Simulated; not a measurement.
# BaAlSiH: the cell at several levels of theory

An exercise on one series of results from a longer session: the logs are not shown, and one member is left open.

The runs shown are made with an electronic-structure code. PAW datasets, plane waves, zero pressure. Spin-unpolarised throughout; all numbers are computed.

## The system as given

Space group P3m1 (No. 156), trigonal; a = 4.334 Å, c = 5.263 Å in the conventional setting, 21.40 Å³ an atom. Around Ba lie 3 H at 2.60 Å; around Al lie 1 H at 1.74 Å and 3 Si at 2.54 Å; around Si lie 3 Al at 2.54 Å; around H lie 1 Al at 1.74 Å.

The structure in full:

```cif
data_structure
_symmetry_space_group_name_H-M 'P3m1'
_symmetry_Int_Tables_number 156
_cell_length_a 4.3342
_cell_length_b 4.3342
_cell_length_c 5.2626
_cell_angle_alpha 90.000
_cell_angle_beta 90.000
_cell_angle_gamma 120.000
_cell_volume 85.62
loop_
_atom_site_label
_atom_site_type_symbol
_atom_site_symmetry_multiplicity
_atom_site_Wyckoff_symbol
_atom_site_fract_x
_atom_site_fract_y
_atom_site_fract_z
_atom_site_occupancy
Ba1 Ba 1 a 0.00000 0.00000 0.00044 1
Al1 Al 1 c 0.66667 0.33333 0.46525 1
Si1 Si 1 b 0.33333 0.66667 0.54231 1
H1 H 1 c 0.66667 0.33333 0.13491 1
```

The first run:

input.yaml

```yaml
crystal:
  lattice:
    - [4.3342275204, 0.0, 0.0]
    - [-2.1671137602, 3.7535511384, 0.0]
    - [0.0, 0.0, 5.262552]
  atoms:
    - { symbol: Ba, position: [0.0, 0.0, 0.000436] }
    - { symbol: Al, position: [0.66666667, 0.33333333, 0.465248] }
    - { symbol: Si, position: [0.33333333, 0.66666667, 0.542307] }
    - { symbol: H, position: [0.66666667, 0.33333333, 0.13491] }
kpoints:
  mp_grid: { grid: [6, 6, 4] }
hamiltonian:
  xc: pbe
scf:
  occupations: { method: fermi_dirac, width: 0.02 }
relax:
  f_tol: 0.005
  cell: {}
```

The run is started by

```bash
dft run input.yaml --threads 2 --pin off --max-ram 2211MiB --backend cpu --events-out ev --progress --plain --runs-dir out
```

Steps of the session up to this table: Relaxation with PBE; Relaxing with r2SCAN; PBEsol: cell and atoms; Relaxing with LDA.

One of the session's tables, all rows but one given; the rest of the session is left out.

```
 level  a (Å)  c (Å)  volume (Å³/atom)
   PBE  4.331  5.211            21.161
r2SCAN  4.319  5.253            21.216
PBEsol  4.301  5.066            20.291
   LDA      ?      ?                 ?
```

Q: Estimate the row for LDA from the others.

As computed: a (Å): 4.270; c (Å): 5.009; volume (Å³/atom): 19.768. In the column «a (Å)» it is the lowest.

In words: From the start to the first minimum the volume moved by -1.1 %. The volume runs from LDA (least) to r2SCAN (most), a spread of 7.3 %, or 2.4 % in length if all axes shared it alike. LDA's volume lies 6.6 % below PBE's.

Wall-clock times with 4 atoms in the input: LDA relaxation, 16 s; PBE relaxation, 16 s; PBEsol relaxation, 17 s; r2SCAN relaxation, 31 s. They ran on 2 threads of Arm Neoverse V1. The times give a sense of scale, and aren't a controlled comparison. The hosts were shared, so the times are rough. The program was a development build.
